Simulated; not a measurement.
## TaInS$_{2}$: frozen-core PAW against all-electron methods

```
CELL_PARAMETERS angstrom
3.31575 0.00000 0.00000
-1.65788 2.87152 0.00000
0.00000 0.00000 8.83041
ATOMIC_POSITIONS crystal
Ta 0.00000 0.00000 0.50000
In 0.66667 0.33333 0.00000
S 0.66667 0.33333 0.67589
S 0.66667 0.33333 0.32411
```

Atom numbers follow the list: Ta1, In2, S3, S4.

Structure from Materials Project entry mp-22332 (possibly hypothetical), not relaxed further.

Spin–orbit coupling is left out, though it moves levels of the heavy atoms by tenths of an eV or more.

Methods: DFT, r2SCAN, PAW with the program's default frozen-core files, scalar-relativistic; DFT, r2SCAN, all-electron PAW with datasets made for the crystal, scalar-relativistic; DFT, r2SCAN, all-electron LAPW, scalar-relativistic.

For PAW: a Γ-centred 14×14×5 k mesh, Fermi–Dirac smearing of 0.05 eV, cutoff 500 eV, no spin polarisation; the PAW files were made with PBE, and the program remakes their frozen cores for this functional. The crystal-made all-electron datasets (AE datasets) take a cutoff of 400 eV at this cell. LAPW targets a basis error of 1 meV/atom. The runs share mesh, smearing and spin set-up. Plane-wave (PAW) pressures include the program's estimate of the Pulay term.

Stress and pressure are positive in compression.

Spin–orbit coupling is left out, which moves gradients at and beside heavy atoms by some per cent and at worst by a factor of two.

In a metal, gradients converge slowly with the k mesh: the values move by tens of per cent from one mesh to another, at times in sign, so only the comparison on one mesh counts.

Levels count from the Fermi level.

```csv
quantity,PAW,AE datasets,LAPW
pressure (GPa),-0.21,-0.19,-0.19
stress xx (GPa),-0.33,-0.31,-0.31
stress zz (GPa),0.04,0.06,0.06
"force on S3, z (eV/Å)",0.043,0.043,0.043
highest filled level at A (eV),-0.560,-0.560,-0.560
lowest empty level at A (eV),3.034,3.035,3.035
highest filled level at L (eV),-0.553,-0.553,-0.553
lowest empty level at L (eV),3.691,3.693,3.693
highest filled level at H (eV),-0.001,-0.002,-0.002
lowest empty level at H (eV),0.052,0.054,0.054
field gradient Vzz at Ta1 (10²¹ V/m²),?,-10.58,–
field gradient Vzz at In2 (10²¹ V/m²),?,?,–
field gradient Vzz at S3 (10²¹ V/m²),0.89,0.88,–
```

Problem. What belongs in the row "field gradient Vzz at Ta1 (10²¹ V/m²)", column "PAW"?

Solution. -10.96.

Problem. Give the missing entry: row "field gradient Vzz at In2 (10²¹ V/m²)", column "AE datasets".

Solution. 6.88.

Problem. Fill in "PAW" for the row "field gradient Vzz at In2 (10²¹ V/m²)".

Solution. 6.33.

Cost: 3 timed runs behind this (inputs of 4 atoms) needed 82 s to 4.7 min of wall time each, on one thread (processor not recorded). The program was a development build.
